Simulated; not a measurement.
The system is CrWN2.

```xyz
4
Lattice="1.4285 0.8247 5.3295 -1.4285 0.8247 5.3295 0.0000 -1.6494 5.3295" Properties=species:S:1:pos:R:3 pbc="T T T"
W     0.0000    0.0000    0.0258
Cr    0.0000    0.0000    2.6846
N     0.0000    0.0000   12.0336
N     0.0000    0.0000    9.3222
```

The cell comes from a database or a generator and needn't be the stable form of this composition.

Base run:

- Program: an electronic-structure code
- Functional: PBEsol
- Potentials or basis: all-electron LAPW, scalar-relativistic
- Cutoff: 352 eV (chosen from the basis error)
- Basis error allowed: 0.002 eV/atom
- k mesh: 11 × 11 × 11
- Occupations: fermi-dirac, width 0.05 eV
- Spin: collinear spin, ferromagnetic start
- Starting moments: [0.0, 3.0, 0.0, 0.0] μB

Its results: pressure -9.1 GPa; net moment 1.55 μB per cell; site moments W +0.04; Cr +1.45; N -0.01, +0.00 μB; largest force 0.288 eV/Å.

Task: The run is repeated on the same cell with these changes: functional from PBEsol to r2SCAN. What comes out?

Result: Pressure 5.9 GPa; net moment 2.77 μB per cell; site moments W +0.05; Cr +2.57; N +0.00, +0.03 μB; largest force 0.767 eV/Å.

Caveats: a cell with one magnetic atom can't hold antiferromagnetic order, which such compounds often take.

Wall time of the runs with 4 atoms in the input: PBEsol band structure, 2.3 min; r2SCAN band structure, 3 min. They ran on 4 threads of Arm Neoverse V1. The times give a sense of scale, and aren't a controlled comparison. The hosts were shared, and the program was a development build.
